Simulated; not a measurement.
CaCoO3:

```
Co Ca O
1.0
     3.76349    0.00000    0.00000
     0.00000    3.76349    0.00000
     0.00000    0.00000    3.76349
Co Ca O
1 1 3
Direct
  0.00000 0.00000 0.00000
  0.50000 0.50000 0.50000
  0.00000 0.00000 0.50000
  0.00000 0.50000 0.00000
  0.50000 0.00000 0.00000
```

The cell comes from a database or a generator and needn't be the stable form of this composition.

| Quantity | Value |
| --- | --- |
| Program | unnamed code |
| Task | single point |
| Functional | PBE |
| Potentials or basis | built-in PAW |
| Cutoff | 420 eV (not typed: the program's choice for these potentials) |
| k mesh | 7 × 7 × 7 |
| Occupations | fermi-dirac, width 0.05 eV |
| Spin | collinear spin, ferromagnetic start |
| Starting moments | [2.0, 0.0, 0.0, 0.0, 0.0] μB |

On this cell: pressure -1.8 GPa; largest force zero by symmetry; net moment 2.25 μB per cell; site moments Co +1.62; Ca +0.01; O +0.15 μB; band gap on the k mesh none (metal or under the smearing width).

The same run follows on a disturbed copy (atoms moved at random, drawn with an rms of 0.05 Å):

```
Co Ca O
1.0
     3.76349    0.00000    0.00000
     0.00000    3.76349    0.00000
     0.00000    0.00000    3.76349
Co Ca O
1 1 3
Direct
  0.99980 0.00863 0.99490
  0.49419 0.49712 0.49207
  0.99908 0.00376 0.49560
  0.99281 0.50667 0.00420
  0.49379 0.99897 0.00915
```

**Question.** What changes?

**Answer.** The energy (extrapolated to zero smearing) moves by +1.8 meV/atom; pressure -1.7 GPa; largest force 0.339 eV/Å; net moment 2.24 μB per cell; site moments Co +1.60; Ca +0.01; O +0.15, +0.14 μB; band gap on the k mesh none (metal or under the smearing width).

Forces on the atoms (eV/Å):
```
Co  -0.154 -0.081 -0.096
Ca   0.037  0.094 -0.033
O   -0.057  0.057  0.330
O   -0.033 -0.144 -0.091
O    0.207  0.075 -0.110
```

Stress tensor (GPa, compression positive):
```
-1.59  0.04 -0.07
 0.04 -1.78  0.01
-0.07  0.01 -1.75
```

Caveats: a cell with one magnetic atom can't hold antiferromagnetic order, which such compounds often take; semilocal functionals often make such compounds metallic where correlation or magnetic order opens a gap, which also shifts bond lengths.

Timing: of two timed runs behind this (PBE single point; inputs of 5 atoms), the shorter took 7.5 s of wall time and the longer 92 s, on 2 threads of Intel Xeon at 2.5 GHz (Skylake/Cascade Lake). Launch command: `dft run input.yaml --threads 2 --pin off --max-ram 5120MiB --backend cpu --events-out ev --progress --plain --runs-dir out`. The hosts were shared with other jobs. The program was a development build.
